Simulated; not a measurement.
Here is a calculation.

File input.yaml:

```yaml
crystal:
  lattice:
    - [3.184, 0.0, 0.0]
    - [0.0, 3.184, 0.0]
    - [0.0, 0.0, 3.184]
  atoms:
    - { symbol: Ru, position: [0.5, 0.5, 0.5] }
    - { symbol: Nb, position: [0.0, 0.0, 0.0] }
hamiltonian:
  xc: pbesol
  pseudopotentials: { kind: paw }
kpoints:
  mp_grid: { grid: [8, 8, 8] }
scf:
  occupations: { method: fermi_dirac, width: 0.05 }
output:
  forces: true
  stress: true
elastic:
  mode: clamped_ion
  stencil: two_point
```

Potentials or basis: built-in PAW.

Command:

```bash
$ dft run input.yaml --threads 2 --pin off --max-ram 5632MiB --backend cpu --events-out ev --progress --plain --runs-dir out
```

Question: Estimate the clamped-ion elastic constants C11, C12, C44.

Answer: 18, 306, 64 GPa.

Question: Estimate the Voigt bulk modulus.

Answer: 210 GPa.

Question: Estimate the pressure.

Answer: -9.6 GPa.

Question: Estimate the band gap on the k mesh.

Answer: None (metal or under the smearing width).

Elastic tensor in Voigt notation (GPa, ions clamped, in the Cartesian axes of the cell as first typed):
```
 18 306 306   0   0   0
306  18 306   0   0   0
306 306  18   0   0   0
  0   0   0  64   0   0
  0   0   0   0  64   0
  0   0   0   0   0  64
```

Caveat: the cell is more than 3 GPa from zero pressure, which shifts response properties; the elastic tensor has a negative eigenvalue, so either the cell is unstable as it stands or the mesh is too thin; the PAW data sets come from PBE, with cores solved anew for the run's functional, which leaves a small shift of forces and pressure.

Cost: the PBEsol elastic-constant run behind this (2 atoms in its input) needed 12 s (wall time) on 2 threads of Arm Neoverse N1, with a peak memory of 0.37 GiB. The host was shared with other jobs. The program was a development build.
